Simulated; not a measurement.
## Be3Rh under changes of volume

One of the cells (9.503 Å³/atom); the others are scaled copies at fixed shape and fractional positions:

```
CELL_PARAMETERS angstrom
-1.61636 1.61636 3.63735
1.61636 -1.61636 3.63735
1.61636 1.61636 -3.63735
ATOMIC_POSITIONS crystal
Rh 0.00000 0.00000 0.00000
Be 0.50000 0.50000 0.00000
Be 0.25000 0.75000 0.50000
Be 0.75000 0.25000 0.50000
```

The cell comes from a database or a generator and needn't be the stable form of this composition.

* Program: an electronic-structure code
* Functional: PBE
* Potentials or basis: built-in PAW
* Cutoff: 420 eV (not typed: the program's choice for these potentials)
* k mesh: 11 × 11 × 11
* Occupations: fermi-dirac, width 0.05 eV
* Spin: no spin polarisation

```tsv
volume (Å³/atom)	energy over the lowest point (meV/atom)	pressure (GPa)
8.933	25.05	13.5
9.123	11.78	9.0
9.313	3.59	4.9
9.503	0.00	1.2
9.693	0.57	-2.1
9.883	4.92	-5.2
10.073	?	?
```

Problem. What does the run at 10.073 Å³/atom give?

Solution. Energy over the lowest point 12.68 meV/atom; pressure -7.9 GPa.

Worked out: A Birch-Murnaghan fit of order 3 (a polynomial in V^(-2/3)) to the other rows has its minimum at 9.57 Å³/atom with B0 = V·E''(V) = 171 GPa and B' = 4.0 at fixed shape and positions, which overstates the stiffness. It gives 12.69 meV/atom at 10.073 Å³/atom, against the run's 12.68, and -dE/dV = -7.9 GPa, against -7.9.

Energies are extrapolated to zero smearing.

Time and hardware: 7 timed runs behind this (PBE single point; inputs of 4 atoms) took 3.6 to 5.6 s of wall time each (median 3.7 s), on 2 threads of Arm Neoverse N1. Launch command: `dft run input.yaml --threads 2 --pin off --max-ram 5120MiB --backend cpu --events-out ev --progress --plain --runs-dir out`. The hosts were shared, so the times are rough. The program was a development build.
